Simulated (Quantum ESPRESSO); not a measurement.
Input of a Quantum ESPRESSO 7.5 run:

File pw.in:

```
&CONTROL
  calculation = 'scf'
  prefix = 'pwscf'
  outdir = './tmp'
  pseudo_dir = './pseudo'
  tprnfor = .true.
  tstress = .true.
  disk_io = 'low'
/
&SYSTEM
  ibrav = 0
  nat = 2
  ntyp = 2
  ecutwfc = 36
  ecutrho = 216
  nbnd = 22
  occupations = 'smearing'
  smearing = 'fd'
  degauss = 0.00367493
  nspin = 2
  starting_magnetization(1) = 0
  starting_magnetization(2) = 0.2667
/
&ELECTRONS
  conv_thr = 4d-10
  electron_maxstep = 120
  mixing_beta = 0.3
/
ATOMIC_SPECIES
Pt   195.0840 Pt.GGA_PBE-JTH.UPF
Mn    54.9380 Mn.GGA_PBE-JTH.UPF
CELL_PARAMETERS bohr
   5.3479249327    0.0000000000    0.0000000000
   0.0000000000    5.3479249327    0.0000000000
   0.0000000000    0.0000000000    6.9163976161
ATOMIC_POSITIONS bohr
Pt     2.6739624663    2.6739624663    3.4581988081
Mn     0.0000000000    0.0000000000    0.0000000000
K_POINTS automatic
9 9 7 0 0 0
```

The input bands.in:

```
&CONTROL
  calculation = 'bands'
  prefix = 'pwscf'
  outdir = './tmp'
  pseudo_dir = './pseudo'
  disk_io = 'low'
  verbosity = 'high'
/
&SYSTEM
  ibrav = 0
  nat = 2
  ntyp = 2
  ecutwfc = 36
  ecutrho = 216
  nbnd = 22
  occupations = 'smearing'
  smearing = 'fd'
  degauss = 0.00367493
  nspin = 2
  starting_magnetization(1) = 0
  starting_magnetization(2) = 0.2667
/
&ELECTRONS
  conv_thr = 1d-08
  electron_maxstep = 120
  mixing_beta = 0.3
  diago_full_acc = .true.
/
ATOMIC_SPECIES
Pt   195.0840 Pt.GGA_PBE-JTH.UPF
Mn    54.9380 Mn.GGA_PBE-JTH.UPF
CELL_PARAMETERS bohr
   5.3479249327    0.0000000000    0.0000000000
   0.0000000000    5.3479249327    0.0000000000
   0.0000000000    0.0000000000    6.9163976161
ATOMIC_POSITIONS bohr
Pt     2.6739624663    2.6739624663    3.4581988081
Mn     0.0000000000    0.0000000000    0.0000000000
K_POINTS crystal
60
 0.0000000000  0.0000000000  0.0000000000 1
 0.0000000000  0.0833333333  0.0000000000 1
 0.0000000000  0.1666666667  0.0000000000 1
 0.0000000000  0.2500000000  0.0000000000 1
 0.0000000000  0.3333333333  0.0000000000 1
 0.0000000000  0.4166666667  0.0000000000 1
 0.0000000000  0.5000000000  0.0000000000 1
 0.0833333333  0.5000000000  0.0000000000 1
 0.1666666667  0.5000000000  0.0000000000 1
 0.2500000000  0.5000000000  0.0000000000 1
 0.3333333333  0.5000000000  0.0000000000 1
 0.4166666667  0.5000000000  0.0000000000 1
 0.5000000000  0.5000000000  0.0000000000 1
 0.4375000000  0.4375000000  0.0000000000 1
 0.3750000000  0.3750000000  0.0000000000 1
 0.3125000000  0.3125000000  0.0000000000 1
 0.2500000000  0.2500000000  0.0000000000 1
 0.1875000000  0.1875000000  0.0000000000 1
 0.1250000000  0.1250000000  0.0000000000 1
 0.0625000000  0.0625000000  0.0000000000 1
 0.0000000000  0.0000000000  0.0000000000 1
 0.0000000000  0.0000000000  0.1250000000 1
 0.0000000000  0.0000000000  0.2500000000 1
 0.0000000000  0.0000000000  0.3750000000 1
 0.0000000000  0.0000000000  0.5000000000 1
 0.0000000000  0.0833333333  0.5000000000 1
 0.0000000000  0.1666666667  0.5000000000 1
 0.0000000000  0.2500000000  0.5000000000 1
 0.0000000000  0.3333333333  0.5000000000 1
 0.0000000000  0.4166666667  0.5000000000 1
 0.0000000000  0.5000000000  0.5000000000 1
 0.0714285714  0.5000000000  0.5000000000 1
 0.1428571429  0.5000000000  0.5000000000 1
 0.2142857143  0.5000000000  0.5000000000 1
 0.2857142857  0.5000000000  0.5000000000 1
 0.3571428571  0.5000000000  0.5000000000 1
 0.4285714286  0.5000000000  0.5000000000 1
 0.5000000000  0.5000000000  0.5000000000 1
 0.4500000000  0.4500000000  0.5000000000 1
 0.4000000000  0.4000000000  0.5000000000 1
 0.3500000000  0.3500000000  0.5000000000 1
 0.3000000000  0.3000000000  0.5000000000 1
 0.2500000000  0.2500000000  0.5000000000 1
 0.2000000000  0.2000000000  0.5000000000 1
 0.1500000000  0.1500000000  0.5000000000 1
 0.1000000000  0.1000000000  0.5000000000 1
 0.0500000000  0.0500000000  0.5000000000 1
 0.0000000000  0.0000000000  0.5000000000 1
 0.0000000000  0.5000000000  0.0000000000 1
 0.0000000000  0.5000000000  0.1000000000 1
 0.0000000000  0.5000000000  0.2000000000 1
 0.0000000000  0.5000000000  0.3000000000 1
 0.0000000000  0.5000000000  0.4000000000 1
 0.0000000000  0.5000000000  0.5000000000 1
 0.5000000000  0.5000000000  0.0000000000 1
 0.5000000000  0.5000000000  0.1000000000 1
 0.5000000000  0.5000000000  0.2000000000 1
 0.5000000000  0.5000000000  0.3000000000 1
 0.5000000000  0.5000000000  0.4000000000 1
 0.5000000000  0.5000000000  0.5000000000 1
```

Potentials or basis: JTH 2.0 PBE.

The run is started by

```bash
$ OMP_NUM_THREADS=1 pw.x -in pw.in > pw.out
$ OMP_NUM_THREADS=1 pw.x -in bands.in > bands.out
```

Estimate the site moments.

Pt +0.36; Mn +3.74 μB.

What does it give for the band gap on the k mesh?

None (metal or under the smearing width).

What does it give for the net moment?

4.17 μB per cell.

Levels at the corners of the path, in eV from the Fermi level:
Spin up:
| point | band 10 | band 11 | band 12 | band 13 | band 14 | band 15 | band 16 | band 17 | band 18 | band 19 |
| --- | --- | --- | --- | --- | --- | --- | --- | --- | --- | --- |
| Γ | -2.63 | -1.99 | -1.35 | -0.45 | -0.11 | -0.11 | 2.94 | 10.25 | 10.57 | 10.57 |
| X | -2.95 | -2.66 | -2.13 | -1.77 | -1.65 | 0.24 | 1.36 | 10.84 | 10.99 | 12.37 |
| M | -0.86 | -0.42 | 0.02 | 0.02 | 0.07 | 1.08 | 1.08 | 6.58 | 9.38 | 11.55 |
| Γ | -2.63 | -1.99 | -1.35 | -0.45 | -0.11 | -0.11 | 2.94 | 10.25 | 10.57 | 10.57 |
| Z | -2.31 | -2.31 | -1.91 | -1.88 | -1.88 | -1.42 | -1.09 | 15.12 | 15.44 | 15.44 |
| R | -2.56 | -1.00 | -0.71 | -0.47 | -0.43 | -0.33 | -0.23 | 4.33 | 6.68 | 15.77 |
| A | -3.18 | -1.71 | -1.70 | -0.96 | 0.08 | 6.74 | 6.74 | 7.01 | 7.61 | 8.00 |
| Z | -2.31 | -2.31 | -1.91 | -1.88 | -1.88 | -1.42 | -1.09 | 15.12 | 15.44 | 15.44 |
| X | -2.95 | -2.66 | -2.13 | -1.77 | -1.65 | 0.24 | 1.36 | 10.84 | 10.99 | 12.37 |
| R | -2.56 | -1.00 | -0.71 | -0.47 | -0.43 | -0.33 | -0.23 | 4.33 | 6.68 | 15.77 |
| M | -0.86 | -0.42 | 0.02 | 0.02 | 0.07 | 1.08 | 1.08 | 6.58 | 9.38 | 11.55 |
| A | -3.18 | -1.71 | -1.70 | -0.96 | 0.08 | 6.74 | 6.74 | 7.01 | 7.61 | 8.00 |
Spin down:
```tsv
point	band 9	band 10	band 11	band 12	band 13	band 14
Γ	-2.31	-1.06	0.50	1.69	2.54	2.65
X	-2.47	-1.56	-0.19	0.17	1.28	1.74
M	0.47	1.46	1.51	1.51	2.75	2.75
Γ	-2.31	-1.06	0.50	1.69	2.54	2.65
Z	-2.08	-2.08	-0.89	-0.24	1.43	1.43
R	-2.32	-0.28	-0.25	0.86	0.92	2.45
A	-1.44	-0.74	-0.74	0.48	2.14	3.09
Z	-2.08	-2.08	-0.89	-0.24	1.43	1.43
X	-2.47	-1.56	-0.19	0.17	1.28	1.74
R	-2.32	-0.28	-0.25	0.86	0.92	2.45
M	0.47	1.46	1.51	1.51	2.75	2.75
A	-1.44	-0.74	-0.74	0.48	2.14	3.09
```

Caveat: the cutoff lies well under what these potentials need, so the values aren't converged; some levels on the path didn't converge; spin-orbit coupling is left out, which moves the levels of the heavy elements.

The PBE band structure behind this (2 atoms in its input) needed 71 s (wall time) on one thread of AMD EPYC 7B13 (Zen 3). The host was shared with other jobs, which can slow a run.
